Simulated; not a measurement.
Runs of the program on I. Symmetry: Cmce, No. 64, orthorhombic system. Conventional cell: a = 7.270 Å, b = 4.790 Å, c = 9.793 Å, α = 90.00°, β = 90.00°, γ = 90.00°. I (site symmetry m) has 1 I at 2.68 Å as nearest neighbours.

```tsv
level	gap on the mesh (eV)	pressure (GPa)	largest force (eV/Å)
LDA	1.24	-0.9	0.72
PBE	1.34	(a)	0.85
r2SCAN	(b)	1.2	0.63
PBEsol	(c)	0.1	0.76
```

Alike in all rows: task band structure; potentials or basis all-electron LAPW, scalar-relativistic; no spin polarisation; cell as given; k mesh 7 × 7 × 3; cutoff (eV) 253; smearing fermi-dirac 0.05 eV; basis error allowed 0.002 eV/atom.

Question: Estimate the missing entries.

Answer: (a) 1.8; (b) 1.60; (c) 1.29.

Caveats: spin-orbit coupling is left out, which moves the levels of the heavy elements.

A k mesh can miss the band edges, and the runs leave out spin-orbit coupling on I.

Cost: 4 timed runs behind this (inputs of 4 atoms) took 37 to 41 s of wall time each, on 2 threads of Intel Xeon Platinum 8259CL (Skylake/Cascade Lake). The hosts were shared, so the times are rough. The program was a development build.
